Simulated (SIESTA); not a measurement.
Here is a SIESTA 5.4.2 calculation.

The input run.py:

```python
from ase.io import read
from ase.calculators.siesta import Siesta
from ase.units import Ry, GPa

atoms = read("POSCAR")

fdf = {
    'SCFMustConverge': False,
    'OccupationFunction': 'FD',
    'ElectronicTemperature': '0.05 eV',
    'MaxSCFIterations': '120',
    'SCF.Mixer.Method': 'Pulay',
    'SCF.Mixer.Weight': '0.25',
    'SCF.Mixer.History': '8',
    'SCF.DM.Tolerance': '5.0e-05',
    'SCF.H.Tolerance': '1.0e-03 eV',
    'WriteForces': 'true',
    'Charge.Mulliken': 'end',
    'PAO.Basis': ['Zr.1 5', 'n=4 0 2', '  3.497 0.000', 'n=5 0 2', '  8.986 0.000', 'n=4 1 2', '  4.065 0.000', 'n=5 1 1', '  8.986', 'n=4 2 2', '  7.326 0.000'],
}
calc = Siesta(
    label="ZrO2",
    command="siesta < PREFIX.fdf > PREFIX.out",
    pseudo_path="pseudos",
    pseudo_qualifier="",
    xc=('GGA', 'PBEsol'),
    basis_set="DZP",
    mesh_cutoff=800 * Ry,
    energy_shift=0.003 * Ry,
    kpts=[4, 4, 4],
    spin="non-polarized",
    fdf_arguments=fdf,
)
atoms.calc = calc

print(f"energy = {atoms.get_potential_energy():.6f} eV")
free = atoms.get_potential_energy(force_consistent=True)
print(f"free energy = {free:.6f} eV")
print("forces (eV/A):")
print(atoms.get_forces(apply_constraint=False).round(6))
print("stress (GPa, Voigt order, tension positive):", (atoms.get_stress() / GPa).round(4))
```

POSCAR

```
ZrO2
1.0
    5.1487000000      0.0000000000      0.0000000000
    0.0000000000      5.2023000000      0.0000000000
   -0.8477618041      0.0000000000      5.2551587544
Zr O
4 8
Direct
    0.2762000000      0.4603000000      0.7090000000
    0.7238000000      0.9603000000      0.7910000000
    0.7238000000      0.5397000000      0.2910000000
    0.2762000000      0.0397000000      0.2090000000
    0.0694000000      0.1685000000      0.8463000000
    0.9306000000      0.6685000000      0.6537000000
    0.9306000000      0.8315000000      0.1537000000
    0.0694000000      0.3315000000      0.3463000000
    0.4490000000      0.7441000000      0.9792000000
    0.5510000000      0.2441000000      0.5208000000
    0.5510000000      0.2559000000      0.0208000000
    0.4490000000      0.7559000000      0.4792000000
```

Potentials or basis: PseudoDojo 0.4 standard (PBEsol files), DZP (energy shift 0.003 Ry; two zetas on semicore shells).

Launch:

```bash
$ python run.py
```

Question: What does it give for the band gap on the k mesh?

Answer: 3.40 eV, indirect (least direct gap 3.48 eV).

Question: Estimate the largest force.

Answer: 0.326 eV/Å.

Forces in eV/Å, atoms in the order of the input:
```
Zr   0.245 -0.096  0.193
Zr  -0.245 -0.096 -0.193
Zr  -0.245  0.096 -0.193
Zr   0.245  0.096  0.193
O   -0.044 -0.014 -0.077
O    0.044 -0.014  0.077
O    0.044  0.014  0.077
O   -0.044  0.014 -0.077
O   -0.064 -0.089  0.062
O    0.064 -0.089 -0.062
O    0.064  0.089 -0.062
O   -0.064  0.089  0.062
```

Caveat: the basis of atomic orbitals isn't converged, which shifts pressures, moduli and gaps.

**What was measured.**

From “The Role of Oxygen Vacancies in Phase Transition and the Optical Absorption Properties within Nanocrystalline ZrO2”, 2024, pmc:11173411, for a bulk crystal of ZrO2: band gap 5.83 eV (direct).

Against the measured direct gap of ZrO2, 5.83 eV (direct; quoted in “The Role of Oxygen Vacancies in Phase Transition and the Optical Absorption Properties within Nanocrystalline ZrO2”, 2024, pmc:11173411), the calculated 3.48 eV is off by -2.35 eV. Spin-orbit coupling on Zr is left out. The value is that of PBEsol in an atomic basis (PseudoDojo 0.4 standard (PBEsol files), DZP (energy shift 0.003 Ry; two zetas on semicore shells)), whose error adds to the functional's, on a finite k mesh, which can miss the band edges, without temperature or zero-point motion. Semilocal functionals fall short of measured gaps as a rule.

A run of the PBEsol single point behind this (12 atoms in its input) needed 3 min on one thread of Intel Xeon 6975P-C (Granite Rapids). The host was shared with other jobs, which can slow a run.
